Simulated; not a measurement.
# LaAs (Fm-3m): a series of runs, part 2 of 2

The steps go on from the part before.

### Step 4. Single point, PBEsol

Contents of input.yaml:

```yaml
crystal:
  lattice:
    - [0.0, 3.0755, 3.0755]
    - [3.0755, 0.0, 3.0755]
    - [3.0755, 3.0755, 0.0]
  atoms:
    - { symbol: La, position: [0.5, 0.5, 0.5] }
    - { symbol: As, position: [0.0, 0.0, 0.0] }
kpoints:
  mp_grid: { grid: [8, 8, 8] }
scf:
  occupations: { method: gaussian, width: 0.1 }
hamiltonian:
  xc: pbesol
  pseudopotentials: { kind: all_electron, lapw: { basis_error: 0.001 } }
output:
  forces: true
  stress: true
  eigenvalues: true
```

Potentials or basis: all-electron LAPW, scalar-relativistic.

On the command line:

```
$ dft run input.yaml --threads 2 --pin off --max-ram 6144MiB --backend cpu --events-out ev --progress --plain --runs-dir out
```

Log:

```text
Warning: RAYON_NUM_THREADS=2 ignored (pool sized by the plan → 2); use --threads N
LAPW: plane waves up to 6.692 Å⁻¹, error target 1.0e-3 eV per atom; small_component_spin mean_spin; As in spheres of 1.517 Å, 23 of its electrons in bands, Dirac shells []; La in spheres of 1.559 Å, 29 of its electrons in bands, Dirac shells [] (how accurate: hamiltonian.pseudopotentials.lapw.basis_error, Limitations)
Engine: dft, aarch64-unknown-linux-gnu
Pseudopotentials: kind: all_electron
Pseudopotential: La, LAPW, valence charge 29, lapw/all_electron/scalar/gaussian/La, Koelling and Harmon's equation, gaussian nucleus
Pseudopotential: As, LAPW, valence charge 23, lapw/all_electron/scalar/gaussian/As, Koelling and Harmon's equation, gaussian nucleus
Functional definition: PBEsol
  exchange = pbesol_x
  correlation = pbesol_c
Crystal: 2 atoms, lattice volume = 58.180 Å³
Basis set: ecut = 170.60343068381718 eV, 283 PW (Γ), exchange–correlation at level 2
Bands: 32, of which v1, the nominal top of the filled ones, is band 26 counted from 1 (25 counted from 0)
Symmetry: 48 space group operations
Space group: Fm-3m (ITA 225), of the structure as read, at distance tolerance 3.9e-5 Å
k-points: 29 of 512
Non-local potential: La, projectors of the file, none
Non-local potential: As, projectors of the file, none
Initial density: superposition of atomic densities (chi_scale 0.1, normalization cell, long waves kept (reshape's long-wave potential 0.00 eV rms))
Initial wavefunctions: plane waves of lowest kinetic energy (no species holds an atomic orbital)
Functional: x = pbesol(κ = 0.804, μ = 0.12345679012345678), c = pbesol(β = 0.046)
iter 1 solved again at ethr=1.42e-3 eV; its pass at ethr=1.00e-1 eV (dr2=7.37e-1 eV) is discarded
SCF iter   1: F=—  HF=-292503.492633 eV  |F-HF|=—  |Δ(HF+E_count)|=         —  Δρ=2.40e-2  dr2=7.36e-1  ethr=1.42e-3  ⟨swp⟩=2.0  Hψ=5843  notcnv=0
preconditioner: auto → none  [insulator: Δε(μ)=0.131 eV  Ē_g=11.291 eV  σ=0.100 eV  W_gap=0.64  n_scr=14 (ndim 8)  ℏωp=18.2 eV  f_vac=0.000  D(μ)=0.09/eV (n_scr^D=0)  ε∞_Penn≈3.6]
iter 2 solved again at ethr=4.17e-5 eV; its pass at ethr=1.42e-3 eV (dr2=2.17e-2 eV) is discarded
SCF iter   2: F=—  HF=-292503.333311 eV  |F-HF|=—  |Δ(HF+E_count)|=   1.59e-1  Δρ=5.58e-3  dr2=2.17e-2  ethr=4.17e-5  ⟨swp⟩=2.0  Hψ=5013  notcnv=0
SCF iter   3: F=—  HF=-292503.307563 eV  |F-HF|=—  |Δ(HF+E_count)|=   2.57e-2  Δρ=4.55e-3  dr2=2.36e-2  ethr=4.17e-5  ⟨swp⟩=2.9  Hψ=3067  notcnv=0
SCF iter   4: F=—  HF=-292503.305694 eV  |F-HF|=—  |Δ(HF+E_count)|=         —  Δρ=2.15e-3  dr2=5.21e-3  ethr=4.17e-5  ⟨swp⟩=2.0  Hψ=2840  notcnv=0
the basis was enlarged: its passes take 140.8 KiB over the memory plan, 2 of 2 planned eigensolver slots
SCF iter   5: F=—  HF=-292503.305333 eV  |F-HF|=—  |Δ(HF+E_count)|=   3.60e-4  Δρ=4.86e-4  dr2=2.51e-4  ethr=1.00e-5  ⟨swp⟩=2.0  Hψ=2844  notcnv=0
SCF iter   6: F=—  HF=-292503.305337 eV  |F-HF|=—  |Δ(HF+E_count)|=   3.75e-6  Δρ=6.38e-5  dr2=3.31e-6  ethr=4.82e-7  ⟨swp⟩=2.0  Hψ=2844  notcnv=0
SCF iter   7: F=-292503.305337 eV  HF=-292503.305337 eV  |F-HF|=4.12e-8  |Δ(HF+E_count)|=   2.55e-7  Δρ=7.14e-6  dr2=2.81e-8  ethr=6.37e-9  ⟨swp⟩=2.1  Hψ=2846  notcnv=0
SCF 1 converged in 7 iterations: F = -292503.305337 eV  dr2 = 2.81e-8
SCF converged after 7 iterations
Free energy (F): -292503.305337 eV
Harris-Foulkes:  -292503.305337 eV  (|F-HF|=4.12e-8)
Internal energy: -292503.303812 eV  (E = F + TS)
E sigma→0 (E₀):  -292503.304575 eV
Entropy (-TS):   -0.001525 eV (-0.762 meV/atom)
Fermi energy:    11.956733 eV
--- Per-component energies (eV) ---
  E_band       = -3660.735274
  E_kinetic    = 309562.462984
  E_xc         = -7699.480001
  E_electrostatic = -594366.286796  (all electrons and nuclei)
  E_smearing   = -0.001525  (= −TS)
  E_closure    = 0.000000  (closes the sum)
  E_atoms      = -292489.817313  (free atoms, spherical and without spin; not in F)
  Σ components = -292503.305337   (vs F -292503.305337, Δ=0.00e0)
  Basis errors (estimates in eV, not in F): energy 3.8e-4 per atom: plane waves 3.4e-4 (1.9e-4 summed), levels above the bands 0.0e0, relativity 2.8e-9, radial functions 4.2e-5, core shells 8.7e-11; eigenvalues (radial functions only) 1.4e-6; not estimated: angular momenta, meshes, grids; target (lapw.basis_error) 1.0e-3; muffin-tin radii As 1.517 Å, La 1.559 Å
--- Forces (eV/Å), atoms counted from 1 ---
  atom   1  La     0.00000000     0.00000000    -0.00000000
  atom   2  As    -0.00000000     0.00000000     0.00000000
  max |Σ_I F_I| component: 8.02e-30 eV/Å
--- Stress (GPa, compression-positive) ---
       -1.314157      -0.000000       0.000000
       -0.000000      -1.314157      -0.000000
        0.000000      -0.000000      -1.314157
  P = ⅓ Tr σ = -1.3142 GPa (-13.142 kbar)
--- Band table (eV; the first three rows and the last of 29) ---
  k-point 0: bands = ["-246.4479", "-180.1341", "-180.1341", "-180.1341", "-171.1879", "-114.7482", "-114.7482", "-114.7482", "-84.2886", "-84.2886", "-84.2886", "-84.2670", "-84.2670", "-22.0086", "-22.0086", "-21.9970", "-21.9970", "-21.9970", "-20.0084", "-3.5513", "-3.5513", "-3.5513", "2.1111", "12.1082", "12.1082", "12.1082", "13.6216", "13.6216", "13.6216", "14.3544", "14.5269", "14.5269"]
  k-point 1: bands = ["-246.4479", "-180.1341", "-180.1341", "-180.1341", "-171.1879", "-114.7482", "-114.7482", "-114.7482", "-84.2886", "-84.2886", "-84.2886", "-84.2670", "-84.2670", "-22.0087", "-22.0087", "-21.9970", "-21.9970", "-21.9970", "-20.0028", "-3.6521", "-3.5563", "-3.5563", "2.2999", "11.3394", "11.6632", "11.6632", "13.6135", "13.8161", "13.8161", "14.5433", "14.6503", "14.6503"]
  k-point 2: bands = ["-246.4479", "-180.1341", "-180.1341", "-180.1341", "-171.1879", "-114.7482", "-114.7482", "-114.7482", "-84.2886", "-84.2886", "-84.2886", "-84.2670", "-84.2670", "-22.0088", "-22.0088", "-21.9970", "-21.9969", "-21.9969", "-19.9894", "-3.8774", "-3.5681", "-3.5681", "2.7579", "10.1104", "10.9599", "10.9599", "13.7157", "14.2036", "14.2036", "14.7206", "14.7206", "14.7323"]
  k-point 28: bands = ["-246.4479", "-180.1341", "-180.1341", "-180.1341", "-171.1879", "-114.7482", "-114.7482", "-114.7482", "-84.2886", "-84.2886", "-84.2886", "-84.2670", "-84.2670", "-22.0124", "-22.0087", "-21.9968", "-21.9968", "-21.9964", "-19.9531", "-3.8470", "-3.8470", "-3.7702", "2.8355", "10.2539", "10.8453", "10.8453", "14.0367", "14.0367", "14.6635", "14.6635", "14.7348", "14.7978"]
```

It took 4 s on 2 threads of Arm Neoverse V1, shared host; peak memory 0.29 GiB.

Results:

* Free energy: -292503.3053 eV
* Pressure: -1.3 GPa
* Band gap on the k mesh: none (metal or under the smearing width)

Levels at points of the mesh, in eV from the Fermi level:
```tsv
k point	band 24	band 25	band 26	band 27	band 28	band 29
(0.00, 0.00, 0.00)	0.15	0.15	0.15	1.66	1.66	1.66
(0.00, 0.00, -0.50)	-3.15	-1.67	-1.67	2.28	2.55	2.55
(0.00, -0.50, -0.50)	-1.08	-0.14	-0.14	-0.14	2.65	2.68
```

Spin-orbit coupling is left out, which matters for the levels of La.

### Step 5. Overview

| level | cutoff (eV) | smearing | gap on the mesh (eV) | pressure (GPa) |
| --- | --- | --- | --- | --- |
| PBE | 170 | gaussian 0.05 eV | none | 1.5 |
| RPBE | 171 | gaussian 0.02 eV | 0.17 | 3.2 |
| PBEsol | 171 | gaussian 0.1 eV | none | -1.3 |

Alike in all rows: task single point; potentials or basis all-electron LAPW, scalar-relativistic; no spin polarisation; cell as given; k mesh 8 × 8 × 8; basis error allowed 0.001 eV/atom.

On the cell as given the gap runs from zero (PBE) to 0.17 eV (RPBE). The pressure there spans -1.3 GPa (PBEsol) to 3.2 GPa (RPBE); a positive pressure means that this level wants a larger cell, a negative one a smaller.

Caveats: spin-orbit coupling is left out, which moves the levels of the heavy elements (some runs).

Compare energies only between runs with the same functional and basis.
